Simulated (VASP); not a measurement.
# MgO (P-6m2) in VASP: notebook, part 2 of 2

VASP 6.6.1. Earlier steps stand in the parts before.

## (4) Single point, PBE

Input file INCAR:

```
ADDGRID = False
ALGO = Normal
EDIFF = 1E-4
ENCUT = 800
GGA = PE
ISIF = 2
ISMEAR = 0
LASPH = True
LCHARG = False
LREAL = Auto
LWAVE = False
NELM = 100
PREC = Normal
SIGMA = 0.05
```

Input file KPOINTS:

```
k-points
0
Gamma
  8 8 7
```

Input file POSCAR:

```
MgO
1.0
    2.9380209034      0.0000000000      0.0000000000
   -1.4690104517      2.5444007392      0.0000000000
    0.0000000000      0.0000000000      2.6796800000
Mg O
1 1
Direct
   -0.0050010000     -0.0013850000      0.0023980000
    0.2972290000      0.6917140000      0.5132270000
```

Potentials or basis: VASP PAW PBE potentials, release 64 (Mg, O_h).

Started as:

```
cat potpaw_PBE.64/Mg/POTCAR potpaw_PBE.64/O_h/POTCAR > POTCAR
mpirun -np 1 vasp_std > vasp.out
```

OUTCAR:

```text
EDIFF = 1E-4
   ENCUT = 800
   GGA = PE
   ISIF = 2
   ISMEAR = 0
   LASPH = True
   LREAL = Auto
   NELM = 100
   PREC = Normal

 Found    226 irreducible k-points:

 Following reciprocal coordinates:
            Coordinates               Weight
  0.000000  0.000000  0.000000      1.000000
  0.125000  0.000000  0.000000      2.000000
  0.000000  0.125000  0.000000      2.000000
 -0.125000  0.125000  0.000000      2.000000
  0.250000  0.000000  0.000000      2.000000
  0.000000  0.250000  0.000000      2.000000
   k-points           NKPTS =    226   k-points in BZ     NKDIM =    226   number of bands    NBANDS=      8
   number of dos      NEDOS =    301   number of ions     NIONS =      2
   total plane-waves  NPLWV =   8000
   dimension x,y,z NGX =    20 NGY =   20 NGZ =   20
   dimension x,y,z NGXF=    40 NGYF=   40 NGZF=   40
   ions per type =               1   1
   NGX,Y,Z   is equivalent  to a cutoff of  11.32, 11.32, 12.41 a.u.
   NGXF,Y,Z  is equivalent  to a cutoff of  22.63, 22.63, 24.82 a.u.
 SYSTEM =  unknown system
   PREC   = normal    normal or accurate (medium, high low for compatibility)
   ISTART =      0    job   : 0-new  1-cont  2-samecut
   ICHARG =      2    charge: 1-file 2-atom 10-const
   ISPIN  =      1    spin polarized calculation?
[... 61 lines left out ...]
 k-point     1 :       0.0000    0.0000    0.0000
  band No.  band energies     occupation
      1     -13.7638      2.00000
      2       2.9952      2.00000
      3       3.1613      2.00000
      4       3.2609      2.00000
      5       6.6574      0.00000
      6      15.5640      0.00000
      7      19.1002      0.00000
      8      19.4501      0.00000
[... 45 lines left out ...]
 k-point     6 :       0.0000    0.2500    0.0000
  band No.  band energies     occupation
      1     -13.2883      2.00000
      2       0.5498      2.00000
      3       2.6651      2.00000
      4       3.4334      2.00000
      5       9.0920      0.00000
      6      14.6410      0.00000
      7      17.5099      0.00000
      8      20.5222      0.00000

 [... further k-points ...]

------------------------ aborting loop because EDIFF is reached ----------------------------------------

  FORCE on cell =-STRESS in cart. coord.  units (eV):
  Direction    XX          YY          ZZ          XY          YZ          ZX
  --------------------------------------------------------------------------------------
  -------------------------------------------------------------------------------------
  Total       -0.2003362     -0.2926670     -0.1597460     -0.0772325      0.0596125     -0.1028163
  in kB      -16.0231037    -23.4078217    -12.7766547     -6.1771388      4.7678742     -8.2233558
  external PRESSURE =     -17.4025267 kB  Pullay stress =       0.0000000 kB

 VOLUME and BASIS-vectors are now :
 -----------------------------------------------------------------------------
  energy-cutoff  :      800.00
  volume of cell :       20.03
      direct lattice vectors                 reciprocal lattice vectors
     2.938020903  0.000000000  0.000000000     0.340365175  0.196509926  0.000000000
    -1.469010452  2.544400739  0.000000000     0.000000000  0.393019851  0.000000000
     0.000000000  0.000000000  2.679680000     0.000000000  0.000000000  0.373178887

 POSITION                                       TOTAL-FORCE (eV/Angst)
 -----------------------------------------------------------------------------------
      1.45635      2.54088      0.00643        -0.573361      0.309318      0.121425
     -0.14287      1.76000      1.37528         0.573361     -0.309318     -0.121425
 -----------------------------------------------------------------------------------
    total drift:                               -0.010025      0.019825      0.019356

  FREE ENERGIE OF THE ION-ELECTRON SYSTEM (eV)
  ---------------------------------------------------
  free  energy   TOTEN  =       -11.1941537210 eV

  energy  without entropy=      -11.1941537210  energy(sigma->0) =      -11.19415372
```

It took 24 s on 1 thread of AMD EPYC 7R13 (Zen 3), shared host; peak memory 0.13 GiB.

These settings aren't checked as converged: the numbers below hold their error.

Results:

| Property | Result |
| --- | --- |
| Free energy | -11.1942 eV |
| Largest force | 0.663 eV/Å |
| Band gap on the k mesh | 2.95 eV, indirect (least direct gap 3.40 eV) |

Caveat: the cutoff is under 1.25 times the usual one of these potentials, so pressure, stress and relaxed cells hold a basis-set (Pulay) error; an odd mesh through Γ misses points on the zone boundary, where band edges often lie.

## (5) Single point, PBE

Input file INCAR:

```
ADDGRID = False
ALGO = Normal
EDIFF = 1E-7
ENCUT = 600
GGA = PE
ISIF = 2
ISMEAR = 0
LASPH = True
LCHARG = False
LREAL = False
LWAVE = False
NELM = 100
PREC = Accurate
SIGMA = 0.05
```

Input file KPOINTS:

```
k-points
0
Gamma
  9 9 9
```

Input file POSCAR:

```
MgO
1.0
    2.9380209034      0.0000000000      0.0000000000
   -1.4690104517      2.5444007392      0.0000000000
    0.0000000000      0.0000000000      2.6796800000
Mg O
1 1
Direct
    0.0000000000      0.0000000000      0.0000000000
    0.3333333333      0.6666666667      0.5000000000
```

Started as:

```
cat potpaw_PBE.64/Mg/POTCAR potpaw_PBE.64/O_h/POTCAR > POTCAR
mpirun -np 1 vasp_std > vasp.out
```

It took 9.8 s on 1 thread of AMD EPYC 7R13 (Zen 3), shared host; peak memory 0.11 GiB.

The run converged, but a check on its numbers failed (symmetry, net force, bounds or a known fault of this set-up), so they aren't taken as properties of the crystal.

Caveat: the cutoff lies under the usual one of these potentials, so the numbers hold a large basis-set error; the pressure on the cell as given is tens of GPa; an odd mesh through Γ misses points on the zone boundary, where band edges often lie.

## (6) Single point, PBE

INCAR is that of step 5.

KPOINTS is that of step 5.

Input file POSCAR:

```
MgO
1.0
    2.9380209034      0.0000000000      0.0000000000
   -1.4690104517      2.5444007392      0.0000000000
    0.0000000000      0.0000000000      2.6796800000
Mg O
1 1
Direct
   -0.0050010000     -0.0013850000      0.0023980000
    0.2972290000      0.6917140000      0.5132270000
```

Potentials or basis: VASP PAW PBE potentials, release 64 (Mg, O_h).

Started as:

```
cat potpaw_PBE.64/Mg/POTCAR potpaw_PBE.64/O_h/POTCAR > POTCAR
mpirun -np 1 vasp_std > vasp.out
```

Wall time 52 s (1 thread of AMD EPYC 7R13 (Zen 3), shared host); peak memory 0.18 GiB.

The run converged, but a check on its numbers failed (symmetry, net force, bounds or a known fault of this set-up), so they aren't taken as properties of the crystal.

Caveat: the cutoff lies under the usual one of these potentials, so the numbers hold a large basis-set error; an odd mesh through Γ misses points on the zone boundary, where band edges often lie.

## (7) The reference run

An earlier run on the cell as given: functional PBE; potentials or basis VASP PAW PBE potentials, release 64 (Mg, O); cutoff 520 eV; k mesh 10 × 10 × 10; occupations fermi-dirac, width 0.05 eV; no spin polarisation.

* Pressure: -0.7 GPa
* Band gap on the k mesh: 3.01 eV, indirect (least direct gap 3.40 eV)
